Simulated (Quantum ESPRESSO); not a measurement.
Set up this calculation in Quantum ESPRESSO 7.5, as the native input.

```yaml
Task: band structure
Functional: AM05
Potentials_or_basis: PseudoDojo 0.4 FR PBE standard
Cutoff: 1116 eV
Density_cutoff: 4463 eV
k_mesh: 10 × 10 × 8
Occupations: fermi-dirac, width 0.05 eV
Spin: spin-orbit coupling, no magnetisation
Mixing_beta: 0.5
Most_SCF_iterations: 120
SCF_threshold: 6e-10 Ry
```

Crystal: NbB2.

```
Nb B
1.0
     3.08600    0.00000    0.00000
    -1.54300    2.67255    0.00000
     0.00000    0.00000    3.30600
Nb B
1 2
Direct
  0.00000 0.00000 0.00000
  0.66667 0.33333 0.50000
  0.33333 0.66667 0.50000
```

One way to write it, as run:

pw.in

```
&CONTROL
  calculation = 'scf'
  prefix = 'pwscf'
  outdir = './tmp'
  pseudo_dir = './pseudo'
  tprnfor = .true.
  tstress = .true.
  disk_io = 'low'
/
&SYSTEM
  ibrav = 0
  nat = 3
  ntyp = 2
  ecutwfc = 82
  nbnd = 32
  input_dft = 'XC-000I-000I-120L-135L-000I-000I'
  occupations = 'smearing'
  smearing = 'fd'
  degauss = 0.00367493
  noncolin = .true.
  lspinorb = .true.
/
&ELECTRONS
  conv_thr = 6d-10
  electron_maxstep = 120
  mixing_beta = 0.5
/
ATOMIC_SPECIES
Nb    92.9064 Nb.upf
B     10.8100 B.upf
CELL_PARAMETERS bohr
   5.8316948206    0.0000000000    0.0000000000
  -2.9158474103    5.0503958618    0.0000000000
   0.0000000000    0.0000000000    6.2474345680
ATOMIC_POSITIONS bohr
Nb     0.0000000000    0.0000000000    0.0000000000
B      2.9158474106    1.6834652871    3.1237172840
B     -0.0000000003    3.3669305747    3.1237172840
K_POINTS automatic
10 10 8 0 0 0
```

bands.in

```
&CONTROL
  calculation = 'bands'
  prefix = 'pwscf'
  outdir = './tmp'
  pseudo_dir = './pseudo'
  disk_io = 'low'
  verbosity = 'high'
/
&SYSTEM
  ibrav = 0
  nat = 3
  ntyp = 2
  ecutwfc = 82
  nbnd = 32
  input_dft = 'XC-000I-000I-120L-135L-000I-000I'
  occupations = 'smearing'
  smearing = 'fd'
  degauss = 0.00367493
  noncolin = .true.
  lspinorb = .true.
/
&ELECTRONS
  conv_thr = 1d-08
  electron_maxstep = 120
  mixing_beta = 0.5
  diago_full_acc = .true.
/
ATOMIC_SPECIES
Nb    92.9064 Nb.upf
B     10.8100 B.upf
CELL_PARAMETERS bohr
   5.8316948206    0.0000000000    0.0000000000
  -2.9158474103    5.0503958618    0.0000000000
   0.0000000000    0.0000000000    6.2474345680
ATOMIC_POSITIONS bohr
Nb     0.0000000000    0.0000000000    0.0000000000
B      2.9158474106    1.6834652871    3.1237172840
B     -0.0000000003    3.3669305747    3.1237172840
K_POINTS crystal
60
 0.0000000000  0.0000000000  0.0000000000 1
 0.0714285714  0.0000000000  0.0000000000 1
 0.1428571429  0.0000000000  0.0000000000 1
 0.2142857143  0.0000000000  0.0000000000 1
 0.2857142857  0.0000000000  0.0000000000 1
 0.3571428571  0.0000000000  0.0000000000 1
 0.4285714286  0.0000000000  0.0000000000 1
 0.5000000000  0.0000000000  0.0000000000 1
 0.4444444444  0.1111111111  0.0000000000 1
 0.3888888889  0.2222222222  0.0000000000 1
 0.3333333333  0.3333333333  0.0000000000 1
 0.2916666667  0.2916666667  0.0000000000 1
 0.2500000000  0.2500000000  0.0000000000 1
 0.2083333333  0.2083333333  0.0000000000 1
 0.1666666667  0.1666666667  0.0000000000 1
 0.1250000000  0.1250000000  0.0000000000 1
 0.0833333333  0.0833333333  0.0000000000 1
 0.0416666667  0.0416666667  0.0000000000 1
 0.0000000000  0.0000000000  0.0000000000 1
 0.0000000000  0.0000000000  0.0833333333 1
 0.0000000000  0.0000000000  0.1666666667 1
 0.0000000000  0.0000000000  0.2500000000 1
 0.0000000000  0.0000000000  0.3333333333 1
 0.0000000000  0.0000000000  0.4166666667 1
 0.0000000000  0.0000000000  0.5000000000 1
 0.0714285714  0.0000000000  0.5000000000 1
 0.1428571429  0.0000000000  0.5000000000 1
 0.2142857143  0.0000000000  0.5000000000 1
 0.2857142857  0.0000000000  0.5000000000 1
 0.3571428571  0.0000000000  0.5000000000 1
 0.4285714286  0.0000000000  0.5000000000 1
 0.5000000000  0.0000000000  0.5000000000 1
 0.4583333333  0.0833333333  0.5000000000 1
 0.4166666667  0.1666666667  0.5000000000 1
 0.3750000000  0.2500000000  0.5000000000 1
 0.3333333333  0.3333333333  0.5000000000 1
 0.2962962963  0.2962962963  0.5000000000 1
 0.2592592593  0.2592592593  0.5000000000 1
 0.2222222222  0.2222222222  0.5000000000 1
 0.1851851852  0.1851851852  0.5000000000 1
 0.1481481481  0.1481481481  0.5000000000 1
 0.1111111111  0.1111111111  0.5000000000 1
 0.0740740741  0.0740740741  0.5000000000 1
 0.0370370370  0.0370370370  0.5000000000 1
 0.0000000000  0.0000000000  0.5000000000 1
 0.5000000000  0.0000000000  0.5000000000 1
 0.5000000000  0.0000000000  0.4166666667 1
 0.5000000000  0.0000000000  0.3333333333 1
 0.5000000000  0.0000000000  0.2500000000 1
 0.5000000000  0.0000000000  0.1666666667 1
 0.5000000000  0.0000000000  0.0833333333 1
 0.5000000000  0.0000000000  0.0000000000 1
 0.3333333333  0.3333333333  0.0000000000 1
 0.3333333333  0.3333333333  0.0714285714 1
 0.3333333333  0.3333333333  0.1428571429 1
 0.3333333333  0.3333333333  0.2142857143 1
 0.3333333333  0.3333333333  0.2857142857 1
 0.3333333333  0.3333333333  0.3571428571 1
 0.3333333333  0.3333333333  0.4285714286 1
 0.3333333333  0.3333333333  0.5000000000 1
```

Potentials or basis: PseudoDojo 0.4 FR PBE standard.

Command:

```sh
$ OMP_NUM_THREADS=1 pw.x -in pw.in > pw.out
$ OMP_NUM_THREADS=1 pw.x -in bands.in > bands.out
```

Results of the run:

- Pressure: -0.2 GPa
- Band gap on the k mesh: none (metal or under the smearing width)

Caveat: the potentials were made for another functional, which shifts forces and pressure.

Run time: 3.8 min on 1 thread of Arm Neoverse V2, with other jobs on the host, peak memory 0.24 GiB.
